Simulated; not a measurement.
# Equilibrium volume of Al by functional

```
CELL_PARAMETERS angstrom
0.00000 2.02398 2.02398
2.02398 0.00000 2.02398
2.02398 2.02398 0.00000
ATOMIC_POSITIONS crystal
Al 0.00000 0.00000 0.00000
```

The cell is COD entry 4313206, as deposited and not checked against the literature; nothing was relaxed.

All-electron LAPW, scalar-relativistic.

Settings: a Γ-centred 14×14×14 k mesh, Fermi–Dirac smearing of 0.05 eV, basis error target 1 meV/atom, no spin polarisation.

With PBE, a Birch–Murnaghan fit over five volumes gives V0 = 16.45 Å³/atom, B0 = 77.1 GPa and B0′ = 4.79. At the listed cell (16.58 Å³/atom) the functionals give these pressures:

```csv
functional,P (GPa)
PBE,-0.61
LDA,-3.78
PBEsol,-2.10
r²SCAN,-3.58
```

(1) Taking the stiffness at this cell, B = B0 + B0′P = 74.2 GPa, to hold for all functionals, estimate each one's zero-pressure volume for this shape.

(2) A second LDA run at V/V(cell) = 0.96 gives -0.82 GPa. Use both LDA points to improve its estimate.

Results:

(1) Murnaghan's form from the cell, V0 = V (1 − B0′P/B)^(−1/B0′), gives LDA 15.84, PBEsol 16.15, r²SCAN 15.88 Å³/atom, against 16.45 for PBE; in length, LDA -1.2 %, PBEsol -0.6 %, r²SCAN -1.2 % from PBE. Each functional's own stiffness differs, by 20 to 30 % at times, and the shifts of volume are uncertain by as much.

(2) The mean modulus over that step is −ΔP/Δln V = 73 GPa. A Murnaghan curve with the same B0′ through both points has B0 = 84 GPa and V0 = 15.76 Å³/atom, which replaces the first estimate of 15.84.

Time and hardware: 13 timed runs behind this took 2 to 3.8 s of wall time each (median 2.4 s), on one thread of Arm Neoverse V1 or Intel Xeon Platinum 8488C (Sapphire Rapids). Launch command of the longest: `dft run input.yaml --threads 1 --pin off --max-ram 2048MiB --backend cpu --events-out ev --progress --plain --runs-dir out`. The hosts were shared, and the program was a development build.
